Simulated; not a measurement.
**LaC2: equation of state**

An exercise on one series of results from a longer session: the logs are not shown, and one member is left open.

Method: DFT PBEsol, scalar-relativistic.

## The structure to begin with

Symmetry: I4/mmm, No. 139, tetragonal system. The conventional cell has a = 3.934 Å, b = 3.934 Å, c = 6.572 Å, α = 90.00°, β = 90.00°, γ = 90.00°. La (site symmetry 4/mmm) has 10 C at 2.65 to 2.85 Å in its first shell of neighbours. C (site symmetry 4mm) has 1 C at 1.27 Å in its first shell of neighbours.

As a file:

```
La C
1.0
    -1.96700    1.96700    3.28600
     1.96700   -1.96700    3.28600
     1.96700    1.96700   -3.28600
La C
1 2
Direct
  0.00000 0.00000 0.00000
  0.40300 0.40300 0.00000
  0.59700 0.59700 0.00000
```

Atoms are numbered in the order of the input: La1, C2, C3.

The first run:

File input.yaml:

```yaml
crystal:
  lattice:
    - [-1.9404156601, 1.9404156601, 3.2415891505]
    - [1.9404156601, -1.9404156601, 3.2415891505]
    - [1.9404156601, 1.9404156601, -3.2415891505]
  atoms:
    - { symbol: La, position: [0.0, 0.0, 0.0] }
    - { symbol: C, position: [0.403, 0.403, 0.0] }
    - { symbol: C, position: [0.597, 0.597, 0.0] }
kpoints:
  mp_grid: { grid: [15, 15, 15] }
  band_path:
    path:
      - [0.0, 0.0, 0.0]
      - [0.0, 0.0, 0.5]
      - [0.25, 0.25, 0.25]
      - [0.0, 0.5, 0.0]
      - [0.0, 0.0, 0.0]
      - [0.5, 0.5, -0.5]
      - [0.3395805264, 0.6604194736, -0.3395805264]
      - [-0.3395805264, 0.3395805264, 0.3395805264]
      - [0.0, 0.0, 0.0]
    npoints: 5
scf:
  occupations: { method: fermi_dirac, width: 0.05 }
hamiltonian:
  xc: pbesol
  pseudopotentials: { kind: all_electron, lapw: { basis_error: 0.0005 } }
output:
  forces: true
  stress: true
  eigenvalues: true
```

On the command line:

```sh
$ dft run input.yaml --threads 1 --pin off --max-ram 4096MiB --backend cpu --events-out ev --progress --plain --runs-dir out
```

Among the steps run: Volume × 0.96, LAPW; Volume × 0.96, PAW; Volume × 0.96, crystal datasets; Volume × 0.99, LAPW; Volume × 0.99, PAW; Volume × 0.99, crystal datasets; Volume × 1.02, LAPW; Volume × 1.02, PAW; Volume × 1.02, crystal datasets; Volume × 1.06, LAPW; Volume × 1.06, PAW; Volume × 1.06, crystal datasets.

One of the session's tables, all rows but one given; the rest of the session is left out.

It belongs to the step «The equation of state». 

```
          method  volume (Å³/atom)  largest force (eV/Å)
            LAPW            16.274                 2.364
            LAPW            16.782                 1.544
            LAPW            17.291                 0.794
            LAPW            17.969                 0.108
             PAW            16.274                     ?
             PAW            16.782                 1.560
             PAW            17.291                 0.807
             PAW            17.969                 0.100
crystal datasets            16.274                 2.365
crystal datasets            16.782                 1.545
crystal datasets            17.291                 0.795
crystal datasets            17.969                 0.108
```

Q: Estimate the row for PAW, 16.274 from the others.

As computed: largest force (eV/Å): 2.383. In the column «largest force (eV/Å)» it is the highest.

Limits of these values: Warnings in the runs' records: gradients without spin orbit, printed levels off, crystal datasets made.

Run times: 12 timed runs behind this (inputs of 3 atoms) needed 11 s to 6.7 min of wall time each (median 2.6 min), on one thread of Arm Neoverse V2. The hosts were shared, and the program was a development build.
